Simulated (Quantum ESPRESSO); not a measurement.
**Mg2Ge under changes of volume**

One of the cells (21.621 Å³/atom); the others are scaled copies at fixed shape and fractional positions:

```xyz
3
Lattice="0.0000 3.1890 3.1890 3.1890 0.0000 3.1890 3.1890 3.1890 0.0000" Properties=species:S:1:pos:R:3 pbc="T T T"
Ge    0.0000    0.0000    0.0000
Mg    4.7835    4.7835    4.7835
Mg    1.5945    1.5945    1.5945
```

| Item | Value |
| --- | --- |
| Program | Quantum ESPRESSO 7.5 |
| Functional | LDA |
| Potentials or basis | GBRV 1.5 LDA |
| Cutoff | 612 eV |
| Density cutoff | 4898 eV |
| k mesh | 7 × 7 × 7 |
| Occupations | fermi-dirac, width 0.05 eV |
| Spin | no spin polarisation |

```csv
volume (Å³/atom),energy over the lowest point (meV/atom),pressure (GPa),gap on the mesh (eV)
20.324,?,?,?
20.756,0.00,-0.3,0.24
21.188,2.03,-1.4,0.26
21.621,6.90,-2.4,0.27
22.053,14.28,-3.3,0.29
22.486,23.91,-4.1,0.30
22.918,35.64,-4.8,0.32
```

**Question.** What does the run at 20.324 Å³/atom give?

**Answer.** Energy over the lowest point 1.14 meV/atom; pressure 0.9 GPa; gap on the mesh 0.22 eV.

Worked out: A Birch-Murnaghan fit of order 3 (a polynomial in V^(-2/3)) to the other rows has its minimum at 20.68 Å³/atom, just outside them, with B0 = V·E''(V) = 56 GPa and B' = 3.9. It gives 1.05 meV/atom at 20.324 Å³/atom, against the run's 1.14, and -dE/dV = 1.0 GPa, against 0.9. A straight line through the other rows of the gap, of slope 0.778 eV per unit of ln V, extrapolates to 0.22 eV, against the run's 0.22.

Energies are extrapolated to zero smearing.

Caveats: an odd mesh through Γ misses points on the zone boundary, where band edges often lie. Spin-orbit coupling on Ge is left out.

Time and hardware: 7 timed runs behind this (LDA single point; inputs of 3 atoms) took 16 to 18 s of wall time each (median 18 s), on 2 MPI ranks of Intel Xeon Platinum 8259CL (Skylake/Cascade Lake). Launch command: `OMP_NUM_THREADS=1 mpirun -n 2 pw.x -nk 2 -in pw.in > pw.out`. The hosts were shared with other jobs, which can slow a run.
